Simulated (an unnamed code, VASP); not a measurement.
CdO (Monteponite): VASP beside the unnamed code

INCAR

```
PREC = Accurate ; ENCUT = 580
EDIFF = 1E-6 ; ISMEAR = -1
SIGMA = 0.05 ; LREAL = False
LASPH = True ; NELM = 60
ALGO = Normal ; ISIF = 3
LWAVE = False ; LCHARG = False
GGA = PE ; IBRION = 2
NSW = 60 ; EDIFFG = -0.01
```

The input KPOINTS:

```
regular mesh
0
Gamma
  10 10 10
```

Contents of POSCAR:

```
CdO
1.0
    0.0000000000      2.3495000000      2.3495000000
    2.3495000000      0.0000000000      2.3495000000
    2.3495000000      2.3495000000      0.0000000000
Cd O
1 1
Direct
    0.0000000000      0.0000000000      0.0000000000
    0.5000000000      0.5000000000      0.5000000000
```

The input input.yaml:

```yaml
crystal:
  lattice:
    - [0.0, 2.3495, 2.3495]
    - [2.3495, 0.0, 2.3495]
    - [2.3495, 2.3495, 0.0]
  atoms:
    - { symbol: Cd, position: [0.0, 0.0, 0.0] }
    - { symbol: O, position: [0.5, 0.5, 0.5] }
hamiltonian:
  xc: pbe
  pseudopotentials: { kind: paw }
kpoints:
  mp_grid: { grid: [10, 10, 10] }
scf:
  occupations: { method: fermi_dirac, width: 0.05 }
output:
  forces: true
  stress: true
relax:
  f_tol: 0.01
  max_steps: 40
  cell: { stress_tol: 0.05 }
```

Alike in both runs: task relaxation of cell and atoms; functional PBE; k mesh 10 × 10 × 10; occupations fermi-dirac, width 0.05 eV; no spin polarisation.

|  | VASP | unnamed code |
| --- | --- | --- |
| version | VASP 6.6.1 | unnamed code |
| potentials or method | VASP PAW PBE potentials, release 54 (Cd, O) | unnamed-code PAW |
| plane-wave cutoff (eV) | 580 | 420 |
| valence electrons in the cell | 18 | 26 |

VASP gave:

| Property | Result |
| --- | --- |
| relaxed volume (Å³/atom) | 13.67 |
| relaxed cell length with the largest relative difference (Å) | 3.381 |
| energy change over the relaxation (meV/atom) | -15 |

Q: What did the unnamed code give for the same quantities?

A: Relaxed volume (Å³/atom): 13.55; relaxed cell length with the largest relative difference (Å): 3.371; energy change over the relaxation (meV/atom): -10.

The two sets of potentials don't hold the same shells in valence.

Caveats: the plane-wave basis is chosen anew once the cell has moved, so the energies of steps on either side of that aren't comparable (unnamed code); the pressure holds a Pulay correction of +0.5 GPa for the finite cutoff (unnamed code). PBE usually gives volumes a little too large and moduli too small. Zero-point motion and thermal expansion aren't in these numbers.

How long it took:

|  | VASP | unnamed code |
| --- | --- | --- |
| wall time | not given | 4.5 s |
| run on | 1 core | 2 threads |
| processor | AMD EPYC 7R13 (Zen 3) | Arm Neoverse V1 |
| launch command | `mpirun -np 1 vasp_std > vasp.out` | `dft run input.yaml --threads 2 --pin off --max-ram 5632MiB --backend cpu --events-out ev --progress --plain --runs-dir out` |

Each time is that of a single run on a host shared with other jobs, which can slow it. The unnamed code's time covers its whole relaxation, of 7 steps. The unnamed code was a development build. These times show the scale of the cost.
